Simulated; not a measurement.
Crystal: CuO (Tenorite).

```xyz
4
Lattice="2.3418 -1.7113 0.0000 2.3418 1.7113 0.0000 -0.8500 0.0000 5.0579" Properties=species:S:1:pos:R:3 pbc="T T T"
Cu    0.7459   -0.8557    2.5289
Cu    1.1709    0.8557    0.0000
O     1.7043    0.2793    3.7934
O     2.1293   -0.2793    1.2645
```

Program: an electronic-structure code. Alike in all runs: potentials or basis built-in PAW; no spin polarisation; cell as given; k mesh 10 × 10 × 5.

**Question.** Order these runs on this cell by their pressure, lowest first.
A. level r2SCAN+U; U Cu d U = 4.5 eV; cutoff (eV) 500; smearing fermi-dirac 0.05 eV; points for each segment of the path 14; hubbard projectors ortho-atomic (the default); double counting fll (the default)
B. level r2SCAN; cutoff (eV) 500; smearing fermi-dirac 0.05 eV; points for each segment of the path 14
C. level LDA; cutoff (eV) 420; smearing fermi-dirac 0.05 eV
D. level PBE; cutoff (eV) 420; smearing gaussian 0.028 eV
E. level revPBE; cutoff (eV) 420; smearing fermi-dirac 0.05 eV; points for each segment of the path 14

**Answer.** C (-9.6 GPa), B (-1.3 GPa), A (0.6 GPa), D (5.7 GPa), E (9.8 GPa).

Caveats: the run has no spin polarisation; the PAW data sets come from PBE, with cores solved anew for the run's functional, which leaves a small shift of forces and pressure (some runs); the potentials were made for another functional, which shifts forces and pressure (some runs); U without spin polarisation on a metal has little footing (some runs).

Not every run made on this cell is shown here.

Timing: 5 timed runs behind this (inputs of 4 atoms) needed 5.2 to 26 s of wall time each (median 14 s), on 2 threads of various AMD EPYC, Arm Neoverse and Intel Xeon processors. Among them: r2SCAN band structure, 5.2 s; PBE single point, 8.2 s; revPBE band structure, 18 s; r2SCAN+U band structure, 26 s. This isn't a like-for-like benchmark. The hosts were shared, and the program was a development build.
